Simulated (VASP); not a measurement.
# NiO (Fm-3m) in VASP: further runs

One crystal, NiO, is run at these levels: LDA+U, PBE+U; tasks: single point.

Everything below comes from runs of VASP 6.6.1. Logs are shortened: lines on timing, memory, paths and dates and some standing lists are left out, and cuts for length are marked.

## 1. Starting point

It takes space group Fm-3m (No. 225, cubic). Conventional cell: a = 4.183 Å, b = 4.183 Å, c = 4.183 Å, α = 90.00°, β = 90.00°, γ = 90.00°. Ni (site symmetry m-3m) has 6 O at 2.09 Å as nearest neighbours. O (site symmetry m-3m) is surrounded by 6 Ni at 2.09 Å.

## 2. Single point, LDA+U, collinear spin, zero start

Input file INCAR:

```
SYSTEM = NiO
ALGO = Normal
EDIFF = 1E-6
ENCUT = 520
GGA = CA
ISIF = 2
ISMEAR = 0
ISPIN = 2
LASPH = .True.
LCHARG = .False.
LDAU = .True.
LDAUJ = 0 0
LDAUL = 2 -1
LDAUPRINT = 1
LDAUTYPE = 2
LDAUU = 8 0
LMAXMIX = 4
LORBIT = 11
LREAL = .False.
LWAVE = .False.
MAGMOM = 0 0
NELM = 100
PREC = Accurate
SIGMA = 0.05
```

Input file KPOINTS:

```
k-points
0
Gamma
  8 8 8
  0 0 0
```

Input file POSCAR:

```
NiO
1.0
    0.0000000000      2.0913095100      2.0913095100
    2.0913095100      0.0000000000      2.0913095100
    2.0913095100      2.0913095100      0.0000000000
Ni O
1 1
Direct
    0.0000000000      0.0000000000      0.0000000000
    0.5000000000      0.5000000000      0.5000000000
```

Potentials or basis: VASP PAW LDA potentials, release 64 (Ni, O).

Run with:

```
$ cat potpaw_LDA.64/Ni/POTCAR potpaw_LDA.64/O/POTCAR > POTCAR
$ mpirun -np 1 vasp_std > vasp.out
```

OUTCAR:

```text
SYSTEM = NiO
   EDIFF = 1E-6
   ENCUT = 520
   GGA = CA
   ISIF = 2
   ISMEAR = 0
   ISPIN = 2
   LASPH = .True.
   LORBIT = 11
   LREAL = .False.
   NELM = 100
   PREC = Accurate

 ion  position               nearest neighbor table
   1  0.000  0.000  0.000-   2 2.09   2 2.09   2 2.09   2 2.09   2 2.09   2 2.09
   2  0.500  0.500  0.500-   1 2.09   1 2.09   1 2.09   1 2.09   1 2.09   1 2.09

  LATTYP: Found a face centered cubic cell.
 ALAT       =     4.1826190200

  Lattice vectors:

 A1 = (   0.0000000000,   2.0913095100,   2.0913095100)
 A2 = (   2.0913095100,   0.0000000000,   2.0913095100)
 A3 = (   2.0913095100,   2.0913095100,   0.0000000000)

Analysis of symmetry for initial positions (statically):
=====================================================================
 Subroutine PRICEL returns:
 Original cell was already a primitive cell.

 Routine SETGRP: Setting up the symmetry group for a
 face centered cubic supercell.

 Subroutine GETGRP returns: Found 48 space group operations
 (whereof 48 operations were pure point group operations)
 out of a pool of 48 trial point group operations.

The static configuration has the point symmetry O_h .

Analysis of symmetry for dynamics (positions and initial velocities):
=====================================================================
 Subroutine PRICEL returns:
 Original cell was already a primitive cell.

 Routine SETGRP: Setting up the symmetry group for a
 face centered cubic supercell.

 Subroutine GETGRP returns: Found 48 space group operations
 (whereof 48 operations were pure point group operations)
 out of a pool of 48 trial point group operations.

The dynamic configuration has the point symmetry O_h .

Analysis of structural, dynamic, and magnetic symmetry:
=====================================================================
 Subroutine PRICEL returns:
 Original cell was already a primitive cell.

 Routine SETGRP: Setting up the symmetry group for a
 face centered cubic supercell.

 Subroutine GETGRP returns: Found 48 space group operations
 (whereof 48 operations were pure point group operations)
 out of a pool of 48 trial point group operations.

The overall configuration has the point symmetry O_h .

 Subroutine INISYM returns: Found 48 space group operations
 (whereof 48 operations are pure point group operations),
 and found     1 'primitive' translations

----------------------------------------------------------------------------------------

                                     Primitive cell

  volume of cell :      18.2930

  direct lattice vectors                    reciprocal lattice vectors
     0.000000000  2.091309510  2.091309510    -0.239084649  0.239084649  0.239084649
     2.091309510  0.000000000  2.091309510     0.239084649 -0.239084649  0.239084649
     2.091309510  2.091309510  0.000000000     0.239084649  0.239084649 -0.239084649

  length of vectors
     2.957558272  2.957558272  2.957558272     0.414106759  0.414106759  0.414106759

  position of ions in fractional coordinates (direct lattice)
     0.000000000  0.000000000  0.000000000
     0.500000000  0.500000000  0.500000000

  ion indices of the primitive-cell ions
   primitive index   ion index
                 1           1
                 2           2

----------------------------------------------------------------------------------------

 KPOINTS: k-points

Automatic generation of k-mesh.
 Grid dimensions read from file:
 generate k-points for:    8    8    8

 Generating k-lattice:
[... 84 lines left out ...]
  Fermi-wavevector in a.u.,A,eV,Ry     =   1.565621  2.958594 33.350161  2.451168
  Thomas-Fermi vector in A             =   2.668070
   LORBIT       =     11    0 simple, 1 ext, 2 COOP (PROOUT), +10 PAW based schemes
 LDA+U is selected, type is set to LDAUTYPE =  2
   angular momentum for each species LDAUL =     2   -1
   U (eV)           for each species LDAUU =   8.0  0.0
   J (eV)           for each species LDAUJ =   0.0  0.0
   GGA     = CA    functional components
   LHFCALC =     F    Hartree Fock is set to
   AEXX    =    0.0000 exact exchange contribution
   IVDW    =     0    specifies the selected vdW correction
   LEPSILON=     F    determine dielectric tensor
   LRPA    =     F    only Hartree local field effects (RPA)
 spin polarized calculation
 Gauss-broadening in eV      SIGMA  =   0.05
  energy-cutoff  :      520.00
  volume of cell :       18.29
 maximum number of plane-waves:       531
 NGX is ok and might be reduce to    24
   NGX = 11   NGY = 11   NGZ = 11

 number of electron      16.0000006 magnetization       0.0000052

 Free energy of the ion-electron system (eV)
  ---------------------------------------------------
  ext. energy  EPLUGINS =         0.00000000
  ---------------------------------------------------
  free energy    TOTEN  =        -9.25916876 eV

  energy without entropy =       -9.25458896  energy(sigma->0) =       -9.25687886

atom =   1  type =  1  l = 2

 onsite density matrix

spin component  1

  0.9826  0.0000 -0.0000  0.0000  0.0000
  0.0000  0.9826  0.0000 -0.0000  0.0000
 -0.0000  0.0000  0.6859 -0.0000 -0.0000
  0.0000 -0.0000 -0.0000  0.9826  0.0000
  0.0000  0.0000 -0.0000  0.0000  0.6859

spin component  2

  0.9826  0.0000 -0.0000  0.0000  0.0000
  0.0000  0.9826  0.0000 -0.0000  0.0000
 -0.0000  0.0000  0.6860 -0.0000 -0.0000
  0.0000 -0.0000 -0.0000  0.9826  0.0000
  0.0000  0.0000 -0.0000  0.0000  0.6860

 occupancies and eigenvectors

  o =  0.6859  v =  0.0000  0.0000 -0.0082 -0.0000 -1.0000  0.0000  0.0000  0.0000  0.0000  0.0000      0.0000  0.0000  0.0000  0.0000  0.0000  0.0000  0.0000  0.0000  0.0000  0.0000
  o =  0.6859  v =  0.0000 -0.0000  1.0000 -0.0000 -0.0082  0.0000  0.0000  0.0000  0.0000  0.0000      0.0000  0.0000  0.0000  0.0000  0.0000  0.0000  0.0000  0.0000  0.0000  0.0000
  o =  0.6860  v =  0.0000  0.0000  0.0000  0.0000  0.0000  0.0000  0.0000  0.9997  0.0000  0.0261      0.0000  0.0000  0.0000  0.0000  0.0000  0.0000  0.0000  0.0000  0.0000  0.0000
  o =  0.6860  v =  0.0000  0.0000  0.0000  0.0000  0.0000  0.0000  0.0000  0.0261 -0.0000 -0.9997      0.0000  0.0000  0.0000  0.0000  0.0000  0.0000  0.0000  0.0000  0.0000  0.0000
  o =  0.9826  v =  0.0000  0.0000  0.0000  0.0000  0.0000  1.0000  0.0000  0.0000  0.0000  0.0000      0.0000  0.0000  0.0000  0.0000  0.0000  0.0000  0.0000  0.0000  0.0000  0.0000
  o =  0.9826  v =  0.0000  0.0000  0.0000  0.0000  0.0000  0.0000 -0.1428 -0.0000  0.9898 -0.0000      0.0000  0.0000  0.0000  0.0000  0.0000  0.0000  0.0000  0.0000  0.0000  0.0000
  o =  0.9826  v =  0.0000  0.0000  0.0000  0.0000  0.0000  0.0000 -0.9898  0.0000 -0.1428 -0.0000      0.0000  0.0000  0.0000  0.0000  0.0000  0.0000  0.0000  0.0000  0.0000  0.0000
  o =  0.9826  v =  0.0000  0.7386  0.0000 -0.6742  0.0000  0.0000  0.0000  0.0000  0.0000  0.0000      0.0000  0.0000  0.0000  0.0000  0.0000  0.0000  0.0000  0.0000  0.0000  0.0000
  o =  0.9826  v =  0.0000 -0.6742 -0.0000 -0.7386  0.0000  0.0000  0.0000  0.0000  0.0000  0.0000      0.0000  0.0000  0.0000  0.0000  0.0000  0.0000  0.0000  0.0000  0.0000  0.0000
  o =  0.9826  v =  1.0000  0.0000  0.0000  0.0000  0.0000  0.0000  0.0000  0.0000  0.0000  0.0000      0.0000  0.0000  0.0000  0.0000  0.0000  0.0000  0.0000  0.0000  0.0000  0.0000

 number of electron      16.0000005 magnetization      -0.0001128

 Free energy of the ion-electron system (eV)
  ---------------------------------------------------
  ext. energy  EPLUGINS =         0.00000000
  ---------------------------------------------------
  free energy    TOTEN  =        -8.97509555 eV

  energy without entropy =       -8.96760129  energy(sigma->0) =       -8.97134842

 E-fermi :   6.6947     XC(G=0): -13.1020

 val. band max:        6.6934360325   @ k =  -0.3750   0.3750   0.0000
 cond. band min:       6.7011779641   @ k =  -0.2500   0.5000   0.2500
 fundamental gap:      0.0077419316
 Fermi energy:         6.6946941301

 spin component 1

 k-point     1 :       0.0000    0.0000    0.0000
  band No.  band energies     occupation
      1     -12.9586      1.00000
      2       2.4785      1.00000
      3       2.4785      1.00000
      4       2.4785      1.00000
      5       4.0166      1.00000
      6       4.0166      1.00000
      7       4.0166      1.00000
      8       4.9098      1.00000
      9       4.9098      1.00000
     10       9.0692      0.00000
     11      23.8354      0.00000
     12      23.8354      0.00000
[... 697 lines left out ...]
      1     -11.5512      1.00000
      2      -0.6871      1.00000
      3       0.8769      1.00000
      4       1.4243      1.00000
      5       3.3513      1.00000
      6       3.5014      1.00000
      7       3.9725      1.00000
      8       6.7032      0.40489
      9       7.4120      0.00000
     10      15.0762      0.00000
     11      16.6074      0.00000
     12      18.7226      0.00000

 [... further k-points ...]

------------------------ aborting loop because EDIFF is reached ----------------------------------------

  FORCE on cell =-STRESS in cart. coord.  units (eV):
  Direction    XX          YY          ZZ          XY          YZ          ZX
  --------------------------------------------------------------------------------------
  -------------------------------------------------------------------------------------
  Total       -3.8034360     -3.8034360     -3.8034360     -0.0000000     -0.0000000     -0.0000000
  in kB     -333.1208114   -333.1208114   -333.1208114     -0.0000000     -0.0000000     -0.0000000
  external PRESSURE =    -333.1208114 kB  Pullay stress =       0.0000000 kB

 VOLUME and BASIS-vectors are now :
 -----------------------------------------------------------------------------
  energy-cutoff  :      520.00
  volume of cell :       18.29
      direct lattice vectors                 reciprocal lattice vectors
     0.000000000  2.091309510  2.091309510    -0.239084649  0.239084649  0.239084649
     2.091309510  0.000000000  2.091309510     0.239084649 -0.239084649  0.239084649
     2.091309510  2.091309510  0.000000000     0.239084649  0.239084649 -0.239084649

 POSITION                                       TOTAL-FORCE (eV/Angst)
 -----------------------------------------------------------------------------------
      0.00000      0.00000      0.00000         0.000000      0.000000      0.000000
      2.09131      2.09131      2.09131         0.000000     -0.000000      0.000000
 -----------------------------------------------------------------------------------
    total drift:                                0.000000     -0.000000     -0.000000

  FREE ENERGIE OF THE ION-ELECTRON SYSTEM (eV)
  ---------------------------------------------------
  free  energy   TOTEN  =        -8.9750955541 eV

  energy  without entropy=       -8.9676012885  energy(sigma->0) =       -8.97134842

 total charge

# of ion       s       p       d       tot
------------------------------------------
    1        0.310   0.372   8.605   9.287
    2        1.565   3.299   0.000   4.864
--------------------------------------------------
tot          1.875   3.671   8.605  14.151

 magnetization (x)

# of ion       s       p       d       tot
------------------------------------------
    1       -0.000  -0.000  -0.001  -0.001
    2       -0.000  -0.000   0.000  -0.000
--------------------------------------------------
tot         -0.000  -0.000  -0.001  -0.002
```

Run time: 9.3 s. Hardware: 1 thread of Intel Xeon Platinum 8488C (Sapphire Rapids), shared host; peak memory 0.14 GiB.

What came out:

```
Free energy                                           : -8.9751 eV
Pressure                                              : -33.3 GPa
Band gap on the k mesh                                : none (metal or under the smearing width)
Net moment                                            : 0.00 μB per cell
Valence electrons inside the program's atomic spheres : Ni 9.29; O 4.86
```

Eigenvalues of the final occupation matrices:
| site | spin | trace | eigenvalues |
| --- | --- | --- | --- |
| site 1 d | 1 | 4.32 | 0.69 0.69 0.98 0.98 0.98 |
| site 1 d | 2 | 4.32 | 0.69 0.69 0.98 0.98 0.98 |

Caveat: the pressure on the cell as given is tens of GPa.

## 3. Single point, LDA+U, collinear spin, random start

Input file INCAR:

```
SYSTEM = NiO
PREC = Accurate ; ENCUT = 520
EDIFF = 1E-6 ; ISMEAR = 0
SIGMA = 0.05 ; LREAL = .FALSE.
LASPH = .TRUE. ; NELM = 100
ALGO = Normal ; ISIF = 2
LWAVE = .FALSE. ; LCHARG = .TRUE.
ISPIN = 2 ; MAGMOM = 0.95 0
LORBIT = 11 ; LMAXMIX = 4
LDAU = .TRUE. ; LDAUTYPE = 2
LDAUL = 2 -1 ; LDAUU = 8 0
LDAUJ = 0 0 ; LDAUPRINT = 1
GGA = CA ; LELF = .TRUE.
LVHAR = .TRUE.
```

Input file KPOINTS:

```
regular mesh
0
G
  8 8 8
  0 0 0
```

POSCAR is that of step 2.

Potentials or basis: VASP PAW LDA potentials, release 64 (Ni, O).

Run with:

```
$ cat potpaw_LDA.64/Ni/POTCAR potpaw_LDA.64/O/POTCAR > POTCAR
$ mpirun -np 1 vasp_std > vasp.out
```

OUTCAR:

```text
SYSTEM = NiO
   PREC = Accurate
   ENCUT = 520
   EDIFF = 1E-6
   ISMEAR = 0
   LREAL = .FALSE.
   LASPH = .TRUE.
   NELM = 100
   ISIF = 2
   ISPIN = 2
   LORBIT = 11
   GGA = CA

 ion  position               nearest neighbor table
   1  0.000  0.000  0.000-   2 2.09   2 2.09   2 2.09   2 2.09   2 2.09   2 2.09
   2  0.500  0.500  0.500-   1 2.09   1 2.09   1 2.09   1 2.09   1 2.09   1 2.09

  LATTYP: Found a face centered cubic cell.
 ALAT       =     4.1826190200

  Lattice vectors:

 A1 = (   0.0000000000,   2.0913095100,   2.0913095100)
 A2 = (   2.0913095100,   0.0000000000,   2.0913095100)
 A3 = (   2.0913095100,   2.0913095100,   0.0000000000)

[... 982 lines left out ...]

 VOLUME and BASIS-vectors are now :
 -----------------------------------------------------------------------------
  energy-cutoff  :      520.00
  volume of cell :       18.29
      direct lattice vectors                 reciprocal lattice vectors
     0.000000000  2.091309510  2.091309510    -0.239084649  0.239084649  0.239084649
     2.091309510  0.000000000  2.091309510     0.239084649 -0.239084649  0.239084649
     2.091309510  2.091309510  0.000000000     0.239084649  0.239084649 -0.239084649

 POSITION                                       TOTAL-FORCE (eV/Angst)
 -----------------------------------------------------------------------------------
      0.00000      0.00000      0.00000        -0.000000     -0.000000     -0.000000
      2.09131      2.09131      2.09131         0.000000      0.000000      0.000000
 -----------------------------------------------------------------------------------
    total drift:                                0.000000     -0.000000     -0.000000

  FREE ENERGIE OF THE ION-ELECTRON SYSTEM (eV)
  ---------------------------------------------------
  free  energy   TOTEN  =       -11.3741336778 eV

  energy  without entropy=      -11.3741336778  energy(sigma->0) =      -11.37413368

 total charge

# of ion       s       p       d       tot
------------------------------------------
    1        0.349   0.431   8.274   9.054
    2        1.532   3.454   0.000   4.987
--------------------------------------------------
tot          1.881   3.886   8.274  14.041

 magnetization (x)

# of ion       s       p       d       tot
------------------------------------------
    1        0.010   0.013   1.823   1.845
    2        0.015   0.144   0.000   0.159
--------------------------------------------------
tot          0.025   0.157   1.823   2.004
```

OSZICAR:

```text
N       E                     dE             d eps       ncg     rms          rms(c)
DAV:   1     0.933165451526E+02    0.93317E+02   -0.79522E+03  1400   0.170E+03
DAV:   2    -0.324633575482E+01   -0.96563E+02   -0.87408E+02  1504   0.299E+02
DAV:   3    -0.965611059101E+01   -0.64098E+01   -0.62178E+01  1520   0.930E+01
DAV:   4    -0.973185219681E+01   -0.75742E-01   -0.75668E-01  1576   0.101E+01
DAV:   5    -0.973295498857E+01   -0.11028E-02   -0.11028E-02  1524   0.122E+00    0.171E+01
DAV:   6    -0.106819597674E+02   -0.94900E+00   -0.20238E+01  1620   0.106E+02    0.204E+01
DAV:   7    -0.110086401997E+02   -0.32668E+00   -0.14966E+00  1500   0.283E+01    0.104E+01
DAV:   8    -0.112342260255E+02   -0.22559E+00   -0.21698E-01  1664   0.680E+00    0.640E+00
DAV:   9    -0.113646432604E+02   -0.13042E+00   -0.11921E-01  1632   0.127E+01    0.641E-01
DAV:  10    -0.113735219076E+02   -0.88786E-02   -0.41935E-02  1692   0.332E+00    0.837E-01
DAV:  11    -0.113728695687E+02    0.65234E-03   -0.32196E-03  1660   0.172E+00    0.215E-01
DAV:  12    -0.113739748687E+02   -0.11053E-02   -0.69920E-04  1504   0.922E-01    0.101E-01
DAV:  13    -0.113741229021E+02   -0.14803E-03   -0.21402E-04  1796   0.402E-01    0.197E-02
DAV:  14    -0.113741335919E+02   -0.10690E-04   -0.65145E-05  1832   0.110E-01    0.111E-02
DAV:  15    -0.113741336778E+02   -0.85932E-07   -0.35081E-06  1140   0.303E-02
   1 F= -.11374134E+02 E0= -.11374134E+02  d E =-.115939E-10  mag=     2.0000
```

stdout:

```text
POSCAR found type information on POSCAR NiO
 POSCAR found :  2 types and       2 ions
 scaLAPACK will be used
 LDA part: xc-table for (Slater(with rela. corr.)+CA(PZ))
 , standard interpolation
 POSCAR, INCAR and KPOINTS ok, starting setup
 FFT: planning ... GRIDC
 FFT: planning ... GRID_SOFT
 FFT: planning ... GRID
 WAVECAR not read
 entering main loop
```

Run time: 12 s. Hardware: 1 thread of Intel Xeon Platinum 8488C (Sapphire Rapids), shared host; peak memory 0.13 GiB.

Results:

```yaml
Free_energy: -11.3741 eV
Pressure: -19.8 GPa
Band_gap_on_the_k_mesh: 2.75 eV, indirect (least direct gap 3.47 eV)
Net_moment: 2.00 μB per cell
Site_moments: Ni +1.84; O +0.16 μB
Valence_electrons_inside_the_program's_atomic_spheres: Ni 9.05; O 4.99
```

Eigenvalues of the final occupation matrices:
| site | spin | trace | eigenvalues |
| --- | --- | --- | --- |
| site 1 d | 1 | 5.07 | 0.99 0.99 0.99 1.05 1.05 |
| site 1 d | 2 | 3.24 | 0.14 0.14 0.99 0.99 0.99 |

Caveat: a cell with one magnetic atom can't hold antiferromagnetic order, which such compounds often take.

## 4. Single point, LDA+U, collinear spin, ferromagnetic start

Input file INCAR:

```
PREC = Accurate ; ENCUT = 520
EDIFF = 1E-6 ; ISMEAR = 0
SIGMA = 0.05 ; LREAL = False
LASPH = True ; NELM = 150
ALGO = Normal ; ISIF = 2
LWAVE = False ; LCHARG = True
ISPIN = 2 ; MAGMOM = 1 0
LORBIT = 11 ; NUPDOWN = 4
LMAXMIX = 4 ; LDAU = True
LDAUTYPE = 2 ; LDAUL = 2 -1
LDAUU = 8 0 ; LDAUJ = 0 0
LDAUPRINT = 1 ; GGA = CA
LELF = True ; LVHAR = True
NBANDS = 19
```

Input file KPOINTS:

```
regular mesh
0
Gamma
  8 8 8
```

POSCAR is that of step 3.

Run with:

```
$ cat potpaw_LDA.64/Ni/POTCAR potpaw_LDA.64/O/POTCAR > POTCAR
$ mpirun -np 1 vasp_std > vasp.out
```

Run time: 16 s. Hardware: 1 thread of Intel Xeon Platinum 8488C (Sapphire Rapids), shared host; peak memory 0.14 GiB.

Results (log left out):

| Quantity | Value |
| --- | --- |
| Free energy | -2.4246 eV |
| Pressure | 62.8 GPa |
| Net moment | 4.00 μB per cell |
| Site moments | Ni +2.52; O +1.05 μB |
| Valence electrons inside the program's atomic spheres | Ni 9.09; O 4.84 |

Eigenvalues of the final occupation matrices:
| site | spin | trace | eigenvalues |
| --- | --- | --- | --- |
| site 1 d | 1 | 5.07 | 0.99 0.99 0.99 1.05 1.05 |
| site 1 d | 2 | 2.98 | 0.09 0.09 0.93 0.93 0.93 |

Caveat: the moment is held away from its start; the pressure on the cell as given is tens of GPa; the total moment is fixed, so each spin has its own Fermi level; a cell with one magnetic atom can't hold antiferromagnetic order, which such compounds often take.

(Part 1 of 2 ends here.)
